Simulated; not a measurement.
**AgPt: how the free axis answers a strain**

AgPt, P-6m2, a = 2.804 Å, c = 4.837 Å. The structure is a Materials Project entry; whether it is the stable form wasn't checked. The program: PBE, PAW, 420 eV, Γ-centred 18×18×10 mesh on 2 atoms, Gaussian smearing 0.10 eV; no spin polarisation. Series: uniaxial strain along c, with a, b and atoms relaxed; x is the strain in per cent. y is the change of a in per cent of 2.804 Å.

```
x (%) y (%)
 -4.5      ?
 -3.0   0.86
 -1.5   0.40
  0.0   0.00
  1.5  -0.34
  3.0  -0.64
  4.5  -0.92
```

Q: Fit y = c1 x + c2 x² to the other rows, say what c1 measures, and predict the missing y.

A: Least squares on the rows shown. y = −0.2515 x + 0.01100 x². So −c1 = 0.252 is Poisson's ratio for this pair of axes. At x = -4.5 the fit asked for gives 1.35 %. The run gave 1.36 %, so the fit is 0.01 % too low, within the rms miss on the fitted rows (0.01 %).

Spin–orbit coupling is left out, which can shift energies with elements as heavy as these.

Wall-clock times with 2 atoms in the input, where recorded: PBE single point, 14 s; PBE cell relaxation (6 runs), 61 to 70 s each. They ran on one thread (processor not recorded). This isn't a like-for-like benchmark. The program was a development build.
